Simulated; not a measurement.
A run of the program is set up as follows.

File input.yaml:

```yaml
crystal:
  lattice:
    - [4.6964, 0.0, 0.0]
    - [0.2074845662, 4.8691813598, 0.0]
    - [0.7315390857, 0.1347758051, 5.7810405412]
  atoms:
    - { symbol: W, position: [0.9834, 0.267, 0.8255] }
    - { symbol: W, position: [0.0166, 0.733, 0.1745] }
    - { symbol: Cu, position: [0.5038, 0.2362, 0.3379] }
    - { symbol: Cu, position: [0.4962, 0.7638, 0.6621] }
    - { symbol: O, position: [0.2155, 0.0512, 0.0964] }
    - { symbol: O, position: [0.7845, 0.9488, 0.9036] }
    - { symbol: O, position: [0.2707, 0.0956, 0.6141] }
    - { symbol: O, position: [0.7293, 0.9044, 0.3859] }
    - { symbol: O, position: [0.7757, 0.4324, 0.1231] }
    - { symbol: O, position: [0.2243, 0.5676, 0.8769] }
    - { symbol: O, position: [0.7519, 0.4171, 0.6444] }
    - { symbol: O, position: [0.2481, 0.5829, 0.3556] }
kpoints:
  mp_grid: { grid: [6, 6, 5] }
  band_path:
    path: [[0.0, 0.5, 0.0], [0.0, 0.0, 0.0], [0.0, 0.0, 0.5]]
    npoints: 8
scf:
  occupations: { method: fermi_dirac, width: 0.05 }
hamiltonian:
  xc: lda
  pseudopotentials: { kind: all_electron, lapw: { basis_error: 0.002 } }
output:
  forces: true
  stress: true
  eigenvalues: true
```

Potentials or basis: all-electron LAPW, scalar-relativistic.

Run with:

```bash
$ dft run input.yaml --threads 8 --pin off --max-ram 24576MiB --backend cpu --events-out ev --progress --plain --runs-dir out
```

(1) Estimate the largest force.

(2) Estimate the pressure.

Answers

(1) 2.996 eV/Å.

(2) -6.1 GPa.

Caveat: spin-orbit coupling is left out, which moves the levels of the heavy elements; the run has no spin polarisation; semilocal functionals often make such compounds metallic where correlation or magnetic order opens a gap, which also shifts bond lengths; forces of over 1 eV/Å show positions far from the minimum, so gaps and moduli don't describe the material at rest.

A run of the LDA band structure behind this (12 atoms in its input) took 2.1 min (wall time) on 8 threads of Intel Xeon 6975P-C (Granite Rapids), with a peak memory of 5.2 GiB. The host was shared, and the program was a development build.
